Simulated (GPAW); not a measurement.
# ZnS (Wurtzite-2H) (P6_3mc) in GPAW: a series of runs

One crystal, ZnS (Wurtzite-2H), is run at these levels: PBE, TPSS+D3(BJ); tasks: single point, relaxation of cell and atoms.

Program: GPAW 26.7.0. These are calculated values, not measurements. Logs are shortened: lines on timing, memory, paths and dates and some standing lists are left out, and cuts for length are marked. The log counts tension as positive stress, the text compression.

**The experiment to reproduce.**

From a printed reference work, monograph, for a bulk crystal of ZnS at 4 K: band gap 3.911 eV (direct).

How close the calculation comes is told below.

## (1) The structure

It takes space group P6_3mc (No. 186, hexagonal). Conventional cell: a = 3.811 Å, b = 3.811 Å, c = 6.234 Å, α = 90.00°, β = 90.00°, γ = 120.00°. Zn (site symmetry 3m) has 4 S at 2.31 to 2.40 Å as nearest neighbours. S (site symmetry 3m) is surrounded by 4 Zn at 2.31 to 2.40 Å.

## (2) Single point, PBE

Input file run.py:

```python
from ase.io import read
from gpaw import PW
from gpaw.dft import DFT

atoms = read('POSCAR')

dft = DFT(atoms,
          mode=PW(600),
          xc='PBE',
          kpts={'size': (8, 8, 5), 'gamma': True},
          occupations={'name': 'fermi-dirac', 'width': 0.05},
          nbands=31,
          convergence={'density': 1e-05, 'energy': 1e-05},
          maxiter=150,
          txt='gpaw.txt')
print(f'Energy: {dft.calculate_energy():.6f} eV')
print('Forces (eV/A):')
print(dft.calculate_forces().round(4))
print('Stress (eV/A^3):', dft.calculate_stress().round(6))
dft.write_gpw_file('gs.gpw')
```

Input file POSCAR:

```
ZnS
1.0
    3.8110000000      0.0000000000      0.0000000000
   -1.9055000000      3.3004228138      0.0000000000
    0.0000000000      0.0000000000      6.2340000000
Zn S
2 2
Direct
    0.6666666667      0.3333333333      0.5000000000
    0.3333333333      0.6666666667      0.0000000000
    0.6666666667      0.3333333333      0.8850000000
    0.3333333333      0.6666666667      0.3850000000
```

Potentials or basis: GPAW PAW data sets (gpaw-data 1.2.1), pw.

On the command line:

```
OMP_NUM_THREADS=1 python run.py
```

gpaw.txt:

```text
Diagonalizing LCAO Hamiltonian
Converting LCAO to pw mode

            S

            Zn
        S

        Zn

Atoms  # Å, Bohr magnetons
|   | symbol |         x |        y |        z |    initial magnetic moments |
|---|--------|-----------|----------|----------|-----------------------------|
| 0 |     Zn |  1.905500 | 1.100141 | 3.117000 | ( 0.0000,  0.0000,  0.0000) |
| 1 |     Zn | -0.000000 | 2.200282 | 0.000000 | ( 0.0000,  0.0000,  0.0000) |
| 2 |      S |  1.905500 | 1.100141 | 5.517090 | ( 0.0000,  0.0000,  0.0000) |
| 3 |      S | -0.000000 | 2.200282 | 2.400090 | ( 0.0000,  0.0000,  0.0000) |

Unit cell  # Å
| periodic |         x |        y |        z |  lengths |     angles |
|----------|-----------|----------|----------|----------|------------|
|      yes |  3.811000 | 0.000000 | 0.000000 | 3.811000 |  90.000000 |
|      yes | -1.905500 | 3.300423 | 0.000000 | 3.811000 |  90.000000 |
|      yes |  0.000000 | 0.000000 | 6.234000 | 6.234000 | 120.000000 |

Number of symmetries: 6
Symmetry operations  # r_c * U_cc + t_c -> r_c
|   | kind |            matrix            |
|---|------|------------------------------|
| 0 |  σ   |  1, 1, 0,  0,-1, 0,  0, 0, 1 |
| 1 |  E   |  1, 0, 0,  0, 1, 0,  0, 0, 1 |
| 2 |  C3  |  0, 1, 0, -1,-1, 0,  0, 0, 1 |
| 3 |  σ   |  0,-1, 0, -1, 0, 0,  0, 0, 1 |
| 4 |  σ   | -1, 0, 0,  1, 1, 0,  0, 0, 1 |
| 5 |  C3  | -1,-1, 0,  1, 0, 0,  0, 0, 1 |

BZ-sampling:
  Number of BZ points: 320
  Number of IBZ points: 40

  Monkhorst-Pack size: [8, 8, 5]
  Monkhorst-Pack shift: [0.0625, 0.0625, 0.0]

K-points  # in reciprocal-cell coordinates
|     |                                coordinates |     weight |
|-----|--------------------------------------------|------------|
|   0 | (  0.00000000,   0.00000000,   0.00000000) | 0.00312500 |
|   1 | (  0.00000000,   0.00000000,   0.20000000) | 0.00625000 |
|   2 | (  0.00000000,   0.00000000,   0.40000000) | 0.00625000 |
|   3 | (  0.12500000,   0.00000000,  -0.40000000) | 0.01875000 |
|   4 | (  0.12500000,   0.00000000,  -0.20000000) | 0.01875000 |
|   5 | (  0.12500000,   0.00000000,   0.00000000) | 0.01875000 |
|   6 | (  0.12500000,   0.00000000,   0.20000000) | 0.01875000 |
|   7 | (  0.12500000,   0.00000000,   0.40000000) | 0.01875000 |
|   8 | (  0.25000000,  -0.12500000,   0.00000000) | 0.01875000 |
|   9 | (  0.25000000,  -0.12500000,   0.20000000) | 0.03750000 |
| ... |                                            |            |
|  39 | (  0.50000000,   0.50000000,   0.40000000) | 0.01875000 |

Plane wave coefficients: 2643
Cutoff: 600.0 eV

Spin-components: 1 (collinear spins)
Bands:           31
Projectors:      22
Spin-degeneracy: 2
Datatype:        complex128

Parallelization:
  kpt:    1
  domain: 1
  band:   1

Density:
  Valence electrons: 36.0
  Components: 1
  Grid points: [24 24 36]
  Charge: 0.0  # |e|

Potential:
  Grid points: [24 24 36]

species:
  Zn:
    name:    Zinc
    Z:       30.0
    valence: 12
    core:    18
    charge:  0.0  # [|e|]
    compensation charges:
      type: gauss
      rc: 0.37  # [Å]
      lmax: 2
    cutoffs:
      filter: 2.14  # [Å]
      core: 2.28  # [Å]
    projectors
    | kind |    occ | energy [eV] | rcut [Å] |
    |------|--------|-------------|----------|
    |   4s |  2.000 |      -5.977 |    1.286 |
    |   4p |  0.000 |      -1.117 |    1.270 |
    |   3d | 10.000 |     -10.142 |    1.180 |
    |    s |        |      21.234 |    1.286 |
    |    p |        |      26.095 |    1.270 |
    |    d |        |      17.070 |    1.180 |

    Using partial waves for Zn as LCAO basis

  S:
    name:    Sulfur
    Z:       16.0
    valence: 6
    core:    10
    charge:  0.0  # [|e|]
    compensation charges:
      type: gauss
      rc: 0.24  # [Å]
      lmax: 2
    cutoffs:
      filter: 1.77  # [Å]
      core: 1.66  # [Å]
    projectors
    | kind |    occ | energy [eV] | rcut [Å] |
    |------|--------|-------------|----------|
    |   3s |  2.000 |     -17.254 |    0.974 |
    |   3p |  4.000 |      -7.008 |    0.979 |
    |    s |        |       9.957 |    0.974 |
    |    p |        |      20.203 |    0.979 |
    |    d |        |       0.000 |    0.900 |

    Using partial waves for S as LCAO basis

Reference energy: -119437.893101  # eV

eigensolver:
  PPCG
  Converge bands: occupied
  niter=2

density mixing:
  MSR1-Mixer
  Pratt-step length: 0.05
  Maximum mixing coefficient: 0.75
  Old densities: 10
  SVD Regularization: 0.005
  Good broyden scale: 1.0
  Trust region scale: 1.0
  Backstep threshold: 4.0
  History deletion threshold: 6.0
  Fourier metric: weight=20.0, sigma=0.015

occupation numbers:
  Fermi-Dirac:
    width: 0.0500  # eV

poisson solver:
  ecut: 4800.0  # eV

xc functional:
  name: PBE with 2 nearest neighbor stencil

convergence criteria:
- Maximum integral of absolute [dens]ity change: 1e-05 electrons / valence electron
- Maximum [total energy] change in last 3 cyles: 1e-05 eV / valence electron
- Maximum integral of absolute [eigenst]ate change: 4e-08 eV^2 / valence electron
maximum number of iterations: 150

SCF iterations
|iter     | |      energy | eigst |  dens |
|---------|-|-------------|-------|-------|
|iter:   1| |  -14.537980 | +0.09 |       |
|iter:   2| |  -14.373602 | -1.53 | -1.18 |
|iter:   3| |  -13.800637 | -1.36 | -1.23 |
|iter:   4| |  -13.802975 | -2.51 | -1.80 |
|iter:   5| |  -13.806242 | -3.54 | -2.24 |
|iter:   6| |  -13.806150 | -4.16 | -2.99 |
|iter:   7| |  -13.806206c| -5.10 | -3.50 |
|iter:   8| |  -13.806221c| -5.96 | -3.85 |
|iter:   9| |  -13.806221c| -7.10 | -4.40 |
|iter:  10| |  -13.806221c| -7.44c| -5.02c|
SCF steps: 10
Energy contributions relative to reference atoms: (reference = -119437.893101)

Energy contributions:
  Kinetic:          23.123397
  Coulomb:         -19.499429
  Zero:              0.108651
  External:          0.000000
  Xc:              -17.538839
  Entropy:          -0.000000
  Spinorbit:         0.000000
  ----------------------------
  Free energy:     -13.806221
  Extrapolated:    -13.806221

Forces  # eV/Ang
|        x |        y |        z |
|----------|----------|----------|
|  0.00000 |  0.00000 |  0.32819 |  # Zn   0
| -0.00000 | -0.00000 |  0.32811 |  # Zn   1
| -0.00000 |  0.00000 | -0.32821 |  # S    2
|  0.00000 |  0.00000 | -0.32817 |  # S    3

Stress tensor  # eV/Ang^3
|         x |         y |         z |
|-----------|-----------|-----------|
| -0.019158 |  0.000000 |  0.000000 |
|  0.000000 | -0.019158 |  0.000000 |
|  0.000000 |  0.000000 | -0.005925 |

Writing to gs.gpw (mode='')

  __  _  _
 | _ |_)|_||  |
 |__||  | ||/\| - 26.7.0

Input parameters:
  mode=PW(ecut=600.0),
  convergence={'density': 1e-05, 'energy': 1e-05},
  kpts=MonkhorstPack(size=(8, 8, 5), gamma=True),
  maxiter=150,
  nbands=31,
  occupations=Occupations(name='fermi-dirac', width=0.05),
  xc=XC(name='PBE')
# Writing to gs.gpw (mode='')
```

Wall time 69 s (1 thread of Arm Neoverse V1, shared host); peak memory 0.23 GiB.

What came out:

| Item | Value |
| --- | --- |
| Free energy | -13.8062 eV |
| Pressure | 2.4 GPa |
| Largest force | 0.328 eV/Å |
| Band gap on the k mesh | 2.24 eV, direct |

Forces on the atoms (eV/Å):
```
Zn   0.000  0.000  0.328
Zn   0.000  0.000  0.328
S    0.000  0.000 -0.328
S    0.000  0.000 -0.328
```

Levels at points of the mesh, in eV from the valence-band top:
```tsv
k point	band 16	band 17	band 18	band 19	band 20	band 21
(0.00, 0.00, 0.00)	-0.01	-0.01	0.00	2.24	2.99	6.28
(0.50, 0.50, 0.00)	-2.25	-1.56	-0.98	3.61	4.26	5.17
```

## (3) Relaxation of cell and atoms, TPSS+D3(BJ)

Input file run.py:

```python
from ase.calculators.mixing import SumCalculator
from ase.filters import FrechetCellFilter
from ase.io import read, write
from ase.optimize import BFGS
from dftd3.ase import DFTD3
from gpaw import GPAW, PW

atoms = read('ZnS.xyz')

calc = GPAW(mode=PW(600),
            xc='MGGA_X_TPSS+MGGA_C_TPSS',
            kpts={'size': (6, 6, 3), 'gamma': True},
            occupations={'name': 'fermi-dirac', 'width': 0.05},
            nbands=31,
            convergence={'density': 1e-05, 'energy': 1e-05},
            eigensolver='davidson',
            maxiter=150,
            txt='gpaw.txt')
atoms.calc = SumCalculator([calc, DFTD3(method='tpss', damping='d3bj')])
opt = BFGS(FrechetCellFilter(atoms), trajectory='relax.traj', logfile='-')
done = opt.run(fmax=0.02, steps=100)
calc.write('gs.gpw')
write('result.traj', atoms)
print('Converged:', done)
print('Cell:', atoms.cell.cellpar().round(4))
print('Volume:', round(atoms.get_volume(), 4))
print(atoms.get_scaled_positions().round(5))
```

Input file ZnS.xyz:

```xyz
4
Lattice="3.8110000000 0.0000000000 0.0000000000 -1.9055000000 3.3004228138 0.0000000000 0.0000000000 0.0000000000 6.2340000000" Properties=species:S:1:pos:R:3 pbc="T T T"
Zn     1.9055000002      1.1001409378      3.1170000000
Zn    -0.0000000002      2.2002818760      0.0000000000
S      1.9055000002      1.1001409378      5.5170900000
S     -0.0000000002      2.2002818760      2.4000900000
```

Potentials or basis: GPAW PAW data sets (gpaw-data 1.2.1), pw.

On the command line:

```
OMP_NUM_THREADS=1 python run.py
```

It took 12 min on 1 thread of Arm Neoverse V2, shared host; peak memory 0.9 GiB.

Results (log left out):

```
Free energy                            : -40.4169 eV
Relaxed volume                         : 19.20 Å³/atom
Relaxed cell                           : a = 3.782 Å, b = 3.782 Å, c = 6.197 Å, α = 90.00°, β = 90.00°, γ = 120.00°
Space group after relaxing (to 0.05 Å) : P6_3mc (No. 186)
Energy gained by relaxing              : 7.6 meV/atom
Ionic steps                            : 8
Pressure after relaxing                : 0.0 GPa
Largest force after relaxing           : 0.007 eV/Å
Band gap on the k mesh                 : 2.44 eV, direct
Dispersion energy per atom             : -0.446 eV
```

Forces in eV/Å, atoms in the order of the input:
```
Zn   0.000  0.000 -0.005
Zn   0.000  0.000  0.000
S    0.000  0.000  0.007
S    0.000  0.000 -0.001
```

Stress tensor (GPa, compression positive):
```
-0.10  0.00  0.00
 0.00 -0.10  0.00
 0.00  0.00  0.09
```

The path:
```
step  energy change (eV)  largest force (eV/Å)  pressure (GPa)  volume (Å³)
   1              0.0000                0.3311           -1.46        78.41
   2             -0.0078                0.2843           -1.37        78.26
   3             -0.0268                0.0931           -0.47        77.24
   4             -0.0282                0.0038           -0.61        77.36
   5             -0.0285                0.0016           -0.53        77.28
   6             -0.0297                0.0163            0.14        76.63
   7             -0.0298                0.0131            0.12        76.65
   8             -0.0302                0.0069           -0.03        76.78
```

Final structure:
```
Zn S
1.0
     3.78232    0.00000    0.00000
    -1.89116    3.27559    0.00000
     0.00000    0.00000    6.19738
Zn S
2 2
Direct
  0.66667 0.33333 0.50540
  0.33333 0.66667 0.00536
  0.66667 0.33333 0.87958
  0.33333 0.66667 0.37966
```

Levels at points of the mesh, in eV from the valence-band top:
| k point | band 14 | band 15 | band 16 | band 17 | band 18 | band 19 | band 20 | band 21 | band 22 | band 23 |
| --- | --- | --- | --- | --- | --- | --- | --- | --- | --- | --- |
| (0.00, 0.00, 0.00) | -0.94 | -0.94 | -0.08 | 0.00 | 0.00 | 2.44 | 3.27 | 6.47 | 6.47 | 6.75 |
| (0.50, 0.50, 0.00) | -4.21 | -3.42 | -2.36 | -1.77 | -0.92 | 3.76 | 4.46 | 5.18 | 7.03 | 7.67 |

Caveat: the real-space grid changes only in steps as the cell moves; the PAW data sets were made with another functional, which shifts forces and pressure a little. TPSS opens gaps a little over a GGA but as a rule still falls short of measured ones.

## (4) Comparison with measurements

Step 2. A measured gap of ZnS is 3.911 eV (direct; 4 K; a printed reference work, monograph); the calculated 2.24 eV misses it by -1.67 eV. The value is that of PBE, without temperature or zero-point motion. Semilocal functionals fall short of measured gaps as a rule.
